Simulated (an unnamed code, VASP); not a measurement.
**SiRu: VASP beside the unnamed code**

```
CELL_PARAMETERS angstrom
2.91048 0.00000 0.00000
0.00000 2.91048 0.00000
0.00000 0.00000 2.91048
ATOMIC_POSITIONS crystal
Si 0.50000 0.50000 0.50000
Ru 0.00000 0.00000 0.00000
```

Alike in both runs: functional PBEsol; k mesh 16 × 16 × 16; occupations fermi-dirac, width 0.15 eV; no spin polarisation.

The unnamed code relaxed the structure, and its values are those at the end. VASP's run is a single point on that final structure, the one shown.

|  | VASP | unnamed code |
| --- | --- | --- |
| version | VASP 6.6.1 | unnamed code |
| potentials or method | VASP PAW PBE potentials, release 64 (Si, Ru_pv) | scalar-relativistic, plane waves, PAW |
| plane-wave cutoff (eV) | 520 | 420 |
| valence electrons in the cell | 18 | 20 |

```tsv
	VASP	unnamed code	unnamed code less VASP
gap on the k mesh at the Fermi level (eV)	none	none	-
pressure (GPa)	0.2	0.0	-0.21
```

A gap of «none» marks a metal or a gap that the smearing closes. The functional is the same, so the differences come from potentials, cutoffs and numerics. The two sets of potentials don't hold the same shells in valence.

Caveats: the PAW data sets were made with another functional, which shifts forces and pressure a little (VASP).

Time and hardware:

- unnamed code: 16 s of wall time on 1 thread of an Intel Xeon Platinum 8375C (Ice Lake), started by `dft run input.yaml --threads 1 --pin off --max-ram 2560MiB --backend cpu --events-out ev --progress --plain --runs-dir out`.

Each run was timed once on a host shared with other jobs, which can slow it. The unnamed code's time covers its whole relaxation, of 4 steps. The unnamed code was a development build.
